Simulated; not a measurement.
What does this script print? It uses an electronic-structure code through its Python package.

`hgpt.xyz`
```text
2
Lattice="2.971 0.0 0.0 0.0 2.971 0.0 0.0 0.0 3.825" Properties=species:S:1:pos:R:3 pbc="T T T"
Hg    0.00000000    0.00000000    0.00000000
Pt    1.48550000    1.48550000    1.91250000
```

Script `defect_hgpt.py`:
```python
# -*- coding: utf-8 -*-
import warnings

import dft as az
import numpy as np

FUNCTIONAL = 'pbesol'
SCF_TOL = 1e-09
OCCUPATIONS = 'cold'
WIDTH_EV = 0.15
KMESH = (3, 3, 2)

warnings.simplefilter('ignore', az.DeckWarning)

system = az.Crystal.from_extxyz('hgpt.xyz')
host = system.supercell(2, 2, 2)
defective = host.substitution('Pt', at=(0.0, 0.0, 0.0), replaces='Hg')

def settled(structure):
    return (
        structure.calculation()
        .functional(FUNCTIONAL)
        .scf(tolerance=SCF_TOL)
        .occupations(OCCUPATIONS, width=WIDTH_EV)
        .kpoints(*KMESH)
        .band_table()
    )


perfect = settled(host).run(threads=1).report
calculation = settled(defective).forces()
done = calculation.run(threads=1)
summary = done.report

n_host, n_defect = len(perfect['lattice']['sites']), len(summary['lattice']['sites'])
print(f'perfect cell: {n_host} atoms, F = {perfect["free_energy_ev"]:.4f} eV')
print(f'defect cell:  {n_defect} atoms, F = {summary["free_energy_ev"]:.4f} eV')
print(f'difference {summary["free_energy_ev"] - perfect["free_energy_ev"]:.4f} eV (no chemical potentials)')


pull = np.linalg.norm(summary['forces_ev_ang'], axis=1)
for atom in np.argsort(-pull)[:5]:
    print(f'force on {done.lattice.sites[atom].symbol}{atom}: {pull[atom]:.3f} eV/A')
```

```console
$ python defect_hgpt.py
perfect cell: 16 atoms, F = -208415.3163 eV
defect cell:  16 atoms, F = -207130.7294 eV
difference 1284.5870 eV (no chemical potentials)
force on Pt5: 0.266 eV/A
force on Pt1: 0.266 eV/A
force on Pt3: 0.266 eV/A
force on Pt7: 0.266 eV/A
force on Pt9: 0.266 eV/A
```

Absolute energies stand on the zero of these potentials, so only differences at equal settings mean something. A total without «per atom» is that of the whole cell that was run. The mesh is modest for a metal, so energies can be off by several to tens of meV an atom and pressures by half a GPa or more; differences at equal mesh fare better. The atoms stand at ideal sites; relaxing them can change energy and levels by an eV or more. The difference holds no chemical potentials. Errors of mesh and smearing per atom add up over the supercell, so the energy can be off by tenths of an eV. Spin-orbit coupling, which matters for elements this heavy, is left out. The starting cell is as deposited in a crystallographic database; the results hold for this polymorph, which needn't be the stable one. The supercell is small, so the defect meets its images and the energies aren't those of an isolated defect; a partly filled defect level may also lower its energy by spin or distortion. For a charged cell the difference holds no correction, alignment or term for the electrons' reservoir. It ran for 39 s on 1 thread of Arm Neoverse V1, with other jobs on the host, peak memory 0.74 GiB.
